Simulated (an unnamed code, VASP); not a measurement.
**IrO2: VASP beside the unnamed code**

INCAR

```
SYSTEM = IrO2
PREC     = Accurate       ! precision mode
ENCUT    = 520            ! plane-wave cutoff, eV
EDIFF    = 1E-7           ! SCF threshold, eV
ISMEAR   = -1             ! smearing method
SIGMA    = 0.05           ! smearing width, eV
LREAL    = .FALSE.        ! projectors in reciprocal space
LASPH    = .TRUE.         ! aspherical terms in the spheres
NELM     = 100            ! most SCF steps
ALGO     = Normal         ! electronic algorithm
ISIF     = 2              ! what is computed and relaxed
LWAVE    = .FALSE.        ! write WAVECAR
LCHARG   = .FALSE.        ! write CHGCAR
GGA      = PE             ! functional
NBANDS   = 54             ! bands
```

KPOINTS

```
regular mesh
0
G
  6 6 6
  0 0 0
```

Contents of POSCAR:

```
IrO2
1.0
    4.9033745779      0.0000000000      0.0000000000
    0.0000000000      4.9033745779      0.0000000000
    0.0000000000      0.0000000000      4.9033745779
Ir O
4 8
Direct
    0.0000000000      0.0000000000      0.0000000000
    0.0000000000      0.5000000000      0.5000000000
    0.5000000000      0.0000000000      0.5000000000
    0.5000000000      0.5000000000      0.0000000000
    0.3498653600      0.3498653600      0.3498653600
    0.6501346400      0.8498653600      0.1501346400
    0.1501346400      0.6501346400      0.8498653600
    0.8498653600      0.1501346400      0.6501346400
    0.6501346400      0.6501346400      0.6501346400
    0.3498653600      0.1501346400      0.8498653600
    0.8498653600      0.3498653600      0.1501346400
    0.1501346400      0.8498653600      0.3498653600
```

File input.yaml:

```yaml
crystal:
  lattice:
    - [4.9033745779, 0.0, 0.0]
    - [0.0, 4.9033745779, 0.0]
    - [0.0, 0.0, 4.9033745779]
  atoms:
    - { symbol: Ir, position: [0.0, 0.0, 0.0] }
    - { symbol: Ir, position: [0.0, 0.5, 0.5] }
    - { symbol: Ir, position: [0.5, 0.0, 0.5] }
    - { symbol: Ir, position: [0.5, 0.5, 0.0] }
    - { symbol: O, position: [0.34986536, 0.34986536, 0.34986536] }
    - { symbol: O, position: [0.65013464, 0.84986536, 0.15013464] }
    - { symbol: O, position: [0.15013464, 0.65013464, 0.84986536] }
    - { symbol: O, position: [0.84986536, 0.15013464, 0.65013464] }
    - { symbol: O, position: [0.65013464, 0.65013464, 0.65013464] }
    - { symbol: O, position: [0.34986536, 0.15013464, 0.84986536] }
    - { symbol: O, position: [0.84986536, 0.34986536, 0.15013464] }
    - { symbol: O, position: [0.15013464, 0.84986536, 0.34986536] }
hamiltonian:
  xc: pbe
  pseudopotentials: { kind: paw }
kpoints:
  mp_grid: { grid: [6, 6, 6] }
  band_path:
    path:
      - [[0.0, 0.0, 0.0], [0.0, 0.5, 0.0], [0.5, 0.5, 0.0], [0.0, 0.0, 0.0], [0.5, 0.5, 0.5], [0.0, 0.5, 0.0]]
      - [[0.5, 0.5, 0.0], [0.5, 0.5, 0.5]]
    npoints: 10
scf:
  occupations: { method: fermi_dirac, width: 0.05 }
  n_extra_bands: 30
output:
  forces: true
  stress: true
  eigenvalues: true
  fatbands: false
```

Measurements of this composition are mostly on another form, of space group No. 136.

Alike in both runs: functional PBE; k mesh 6 × 6 × 6; occupations fermi-dirac, width 0.05 eV; no spin polarisation.

```csv
,VASP,unnamed code
version,VASP 6.6.1,unnamed code
potentials or method,"VASP PAW PBE potentials, release 64 (Ir, O)",unnamed-code PAW
plane-wave cutoff (eV),520,420
valence electrons in the cell,84,116
task,single point,band structure
```

The unnamed code gave:

| Quantity | Value |
| --- | --- |
| gap on the k mesh at the Fermi level (eV) | none |
| pressure (GPa) | 2.9 |
| rms of the force components (eV/Å) | 0.018 |

Task: Which values does VASP return?

Result: gap on the k mesh at the Fermi level (eV): none; pressure (GPa): 5.3; rms of the force components (eV/Å): 0.003.

Atom by atom the forces differ by 0.015 eV/Å (rms over components). A gap of «none» marks a metal or a gap that the smearing closes. With one functional, cell and mesh, what is left measures potentials, basis and numerics. The two sets of potentials don't hold the same shells in valence.

Caveats: the pressure holds a Pulay correction of +0.9 GPa for the finite cutoff (unnamed code); spin-orbit coupling is left out, which moves the levels of the heavy elements (unnamed code). The runs have no spin-orbit coupling, so splittings on Ir are missing.

Time and hardware:

|  | VASP | unnamed code |
| --- | --- | --- |
| wall time | not given | 7.5 s |
| run on | 1 core | 4 threads |
| processor | Intel Xeon 6975P-C (Granite Rapids) | Arm Neoverse V2 |
| launch command | `mpirun -np 1 vasp_std > vasp.out` | `dft run input.yaml --threads 4 --pin off --max-ram 11264MiB --backend cpu --events-out ev --progress --plain --runs-dir out` |

Each time is that of a single run on a host shared with other jobs, which can slow it. A run may also have computed things that aren't shown. The unnamed code was a development build. These times show the scale of the cost.
